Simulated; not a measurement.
## Vibrational response of GaP at 8 GPa

These are results of an electronic-structure code, DFT PBE, scalar-relativistic, plane waves, PAW, not measurements. Plane waves to 420 eV; Γ-centred k mesh 12×12×6; fixed occupations. No spin polarisation. Phonons by linear response, acoustic sum rule imposed.

The cell, relaxed at 8 GPa:
```
Ga P
1.0
     3.76907    0.00000    0.00000
    -1.88454    3.26411    0.00000
     0.00000    0.00000    6.22284
Ga P
2 2
Direct
  0.66667 0.33333 0.50035
  0.33333 0.66667 0.00035
  0.66667 0.33333 0.87365
  0.33333 0.66667 0.37365
```

Other phases may be more stable at this pressure. The run warned that the force constants aren't converged on this k mesh, so the frequencies and all that is formed from them are rough.

**Question.** Give the high-frequency dielectric tensor ε∞.

**Answer.**
```
 9.73  0.00  0.00
 0.00  9.73  0.00
 0.00  0.00 10.17
```

**Question.** Give the Born effective charges.

**Answer.**
| atom | Z*xx | Z*yy | Z*zz | mean |
| --- | --- | --- | --- | --- |
| Ga (atom 1) | 1.94 | 1.94 | 2.11 | 2.00 |
| P (atom 3) | -1.94 | -1.94 | -2.11 | -2.00 |

**Question.** How large is the static dielectric tensor with the ions free to move, and what share of it is ionic?

**Answer.**
```
11.3  0.0  0.0
 0.0 11.3  0.0
 0.0  0.0 12.0
```
The ions give 14 % of its trace.

This wurtzite form isn't the usual stable structure of the compound at low pressure.

Cost: 1 run of about 6.4 core-minutes, on Intel Xeon Platinum 8488C (Sapphire Rapids) (shared hosts).